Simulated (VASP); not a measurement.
# AgO (F-43m) in VASP: further runs, part 2 of 2

VASP 6.6.1.

### Step 4. Single point, PBE

Input file INCAR:

```
PREC     = Accurate       # precision mode
ENCUT    = 520            # plane-wave cutoff, eV
EDIFF    = 1E-6           # SCF threshold, eV
ISMEAR   = 0              # smearing method
SIGMA    = 0.1            # smearing width, eV
LREAL    = F              # projectors in reciprocal space
LASPH    = T              # aspherical terms in the spheres
NELM     = 80             # most SCF steps
ALGO     = Fast           # electronic algorithm
ISIF     = 2              # what is computed and relaxed
LWAVE    = F              # write WAVECAR
LCHARG   = F              # write CHGCAR
GGA      = PE             # functional
NBANDS   = 16             # bands
```

Input file KPOINTS:

```
regular mesh
0
Gamma
  10 10 10
```

Input file POSCAR:

```
AgO
1.0
    0.0000000000      2.4080000000      2.4080000000
    2.4080000000      0.0000000000      2.4080000000
    2.4080000000      2.4080000000      0.0000000000
Ag O
1 1
Direct
    0.0000000000      0.0000000000      0.0000000000
    0.7500000000      0.7500000000      0.7500000000
```

Potentials or basis: VASP PAW PBE potentials, release 64 (Ag, O).

On the command line:

```console
cat potpaw_PBE.64/Ag/POTCAR potpaw_PBE.64/O/POTCAR > POTCAR
mpirun -np 1 vasp_std > vasp.out
```

OUTCAR:

```text
PREC = Accurate
   ENCUT = 520
   EDIFF = 1E-6
   ISMEAR = 0
   LREAL = F
   LASPH = T
   NELM = 80
   ISIF = 2
   GGA = PE

 ion  position               nearest neighbor table
   1  0.000  0.000  0.000-   2 2.09   2 2.09   2 2.09   2 2.09
   2  0.750  0.750  0.750-   1 2.09   1 2.09   1 2.09   1 2.09

  LATTYP: Found a face centered cubic cell.
 ALAT       =     4.8160000000

  Lattice vectors:

 A1 = (   0.0000000000,   2.4080000000,   2.4080000000)
 A2 = (   2.4080000000,   0.0000000000,   2.4080000000)
 A3 = (   2.4080000000,   2.4080000000,   0.0000000000)

Analysis of symmetry for initial positions (statically):
=====================================================================
 Subroutine PRICEL returns:
 Original cell was already a primitive cell.

 Routine SETGRP: Setting up the symmetry group for a
 face centered cubic supercell.

 Subroutine GETGRP returns: Found 24 space group operations
 (whereof 24 operations were pure point group operations)
 out of a pool of 48 trial point group operations.

The static configuration has the point symmetry T_d .

Analysis of symmetry for dynamics (positions and initial velocities):
=====================================================================
 Subroutine PRICEL returns:
 Original cell was already a primitive cell.

 Routine SETGRP: Setting up the symmetry group for a
 face centered cubic supercell.

 Subroutine GETGRP returns: Found 24 space group operations
 (whereof 24 operations were pure point group operations)
 out of a pool of 48 trial point group operations.

The dynamic configuration has the point symmetry T_d .

 Subroutine INISYM returns: Found 24 space group operations
 (whereof 24 operations are pure point group operations),
 and found     1 'primitive' translations

----------------------------------------------------------------------------------------

[... 129 lines left out ...]
   ISMEAR =     0;   SIGMA  =   0.10  broadening in eV -4-tet -1-fermi 0-gaus
   EFERMI_NEDOS =   21; number of points for ismear=-14 and -15
   IALGO  =     68    algorithm
   IMIX   =      4    mixing-type and parameters
     AMIX     =   0.40;   BMIX     =  1.00
     AMIX_MAG =   1.60;   BMIX_MAG =  1.00
  volume/ion in A,a.u.               =      13.96        94.22
  Fermi-wavevector in a.u.,A,eV,Ry     =   1.387473  2.621944 26.192336  1.925082
  Thomas-Fermi vector in A             =   2.511691
   LORBIT       =      0    0 simple, 1 ext, 2 COOP (PROOUT), +10 PAW based schemes
   GGA     = PE    functional components
   LHFCALC =     F    Hartree Fock is set to
   AEXX    =    0.0000 exact exchange contribution
   IVDW    =     0    specifies the selected vdW correction
   LEPSILON=     F    determine dielectric tensor
   LRPA    =     F    only Hartree local field effects (RPA)
 non-spin polarized calculation
 RMM-DIIS sequential band-by-band and
 Gauss-broadening in eV      SIGMA  =   0.10
  energy-cutoff  :      520.00
  volume of cell :       27.93
 maximum number of plane-waves:       763
 NGX is ok and might be reduce to    28
   NGX = 13   NGY = 13   NGZ = 13

 number of electron      16.9999997 magnetization

 Free energy of the ion-electron system (eV)
  ---------------------------------------------------
  ext. energy  EPLUGINS =         0.00000000
  ---------------------------------------------------
  free energy    TOTEN  =        -7.09023158 eV

  energy without entropy =       -7.07776581  energy(sigma->0) =       -7.08399869

 E-fermi :   4.9756     XC(G=0): -11.0085

 val. band max:        4.9524293863   @ k =   0.3000   0.2000   0.1000
 cond. band min:       4.9829813710   @ k =  -0.2000   0.3000   0.1000
 fundamental gap:      0.0305519847
 Fermi energy:         4.9755891852

 k-point     1 :       0.0000    0.0000    0.0000
  band No.  band energies     occupation
      1     -13.4691      2.00000
      2      -1.0673      2.00000
      3      -1.0673      2.00000
      4      -1.0673      2.00000
      5       1.6995      2.00000
      6       1.6995      2.00000
[... 737 lines left out ...]
      3      -0.5583      2.00000
      4      -0.2400      2.00000
      5       1.5818      2.00000
      6       1.9072      2.00000
[... 8 lines left out ...]
     15      24.7580      0.00000
     16      27.7571      0.00000

 [... further k-points ...]
[... 5 lines left out ...]
  --------------------------------------------------------------------------------------
  -------------------------------------------------------------------------------------
  Total        3.1116306      3.1116306      3.1116306      0.0000000      0.0000000      0.0000000
  in kB      178.5250530    178.5250530    178.5250530      0.0000000      0.0000000      0.0000000
  external PRESSURE =     178.5250530 kB  Pullay stress =       0.0000000 kB

 VOLUME and BASIS-vectors are now :
 -----------------------------------------------------------------------------
  energy-cutoff  :      520.00
  volume of cell :       27.93
      direct lattice vectors                 reciprocal lattice vectors
     0.000000000  2.408000000  2.408000000    -0.207641196  0.207641196  0.207641196
     2.408000000  0.000000000  2.408000000     0.207641196 -0.207641196  0.207641196
     2.408000000  2.408000000  0.000000000     0.207641196  0.207641196 -0.207641196

 POSITION                                       TOTAL-FORCE (eV/Angst)
 -----------------------------------------------------------------------------------
      0.00000      0.00000      0.00000         0.000000     -0.000000      0.000000
      3.61200      3.61200      3.61200        -0.000000      0.000000     -0.000000
 -----------------------------------------------------------------------------------
    total drift:                               -0.000000     -0.000000     -0.000000

  FREE ENERGIE OF THE ION-ELECTRON SYSTEM (eV)
  ---------------------------------------------------
  free  energy   TOTEN  =        -7.0902315777 eV

  energy  without entropy=       -7.0777658095  energy(sigma->0) =       -7.08399869
```

OSZICAR:

```text
N       E                     dE             d eps       ncg     rms          rms(c)
DAV:   1     0.888977476006E+02    0.88898E+02   -0.83452E+03  1520   0.980E+02
DAV:   2    -0.689353478662E+01   -0.95791E+02   -0.87995E+02  1808   0.241E+02
DAV:   3    -0.918909175212E+01   -0.22956E+01   -0.22893E+01  1824   0.392E+01
DAV:   4    -0.919864174921E+01   -0.95500E-02   -0.95497E-02  1880   0.263E+00
DAV:   5    -0.919872374144E+01   -0.81992E-04   -0.81992E-04  1904   0.244E-01    0.151E+01
RMM:   6    -0.754881355691E+01    0.16499E+01   -0.46609E+00  1558   0.150E+01    0.139E+01
RMM:   7    -0.711029736181E+01    0.43852E+00   -0.48160E-01  1523   0.480E+00    0.716E+00
RMM:   8    -0.709473761283E+01    0.15560E-01   -0.73936E-02  1679   0.240E+00    0.636E-01
RMM:   9    -0.709042463818E+01    0.43130E-02   -0.36161E-03  1744   0.486E-01    0.169E-01
RMM:  10    -0.709020991360E+01    0.21472E-03   -0.13788E-03  1761   0.263E-01    0.485E-02
RMM:  11    -0.709028621008E+01   -0.76296E-04   -0.15450E-04  1659   0.882E-02    0.544E-02
RMM:  12    -0.709023174793E+01    0.54462E-04   -0.91722E-05  1698   0.620E-02    0.524E-03
RMM:  13    -0.709023288095E+01   -0.11330E-05   -0.51697E-06  1663   0.185E-02    0.842E-03
RMM:  14    -0.709023158129E+01    0.12997E-05   -0.17326E-06  1238   0.968E-03    0.414E-04
RMM:  15    -0.709023157770E+01    0.35825E-08   -0.79416E-08   939   0.250E-03
   1 F= -.70902316E+01 E0= -.70839987E+01  d E =-.124658E-01
```

stdout:

```text
POSCAR found type information on POSCAR AgO
 POSCAR found :  2 types and       2 ions
 scaLAPACK will be used
 LDA part: xc-table for (Slater+PW92), standard interpolation
 POSCAR, INCAR and KPOINTS ok, starting setup
 FFT: planning ... GRIDC
 FFT: planning ... GRID_SOFT
 FFT: planning ... GRID
 WAVECAR not read
 entering main loop
```

Wall time 24 s (1 thread of Intel Xeon Platinum 8559C (Emerald Rapids), shared host); peak memory 0.15 GiB.

What came out:

```
Free energy            : -7.0902 eV
Pressure               : 17.9 GPa
Band gap on the k mesh : none (metal or under the smearing width)
```

Caveat: so large a pressure means that the cell lies far from this level's equilibrium, or that cutoff or potentials fall short; an odd number of electrons without spin polarisation forces a metal; a magnetic or distorted state may lie lower.
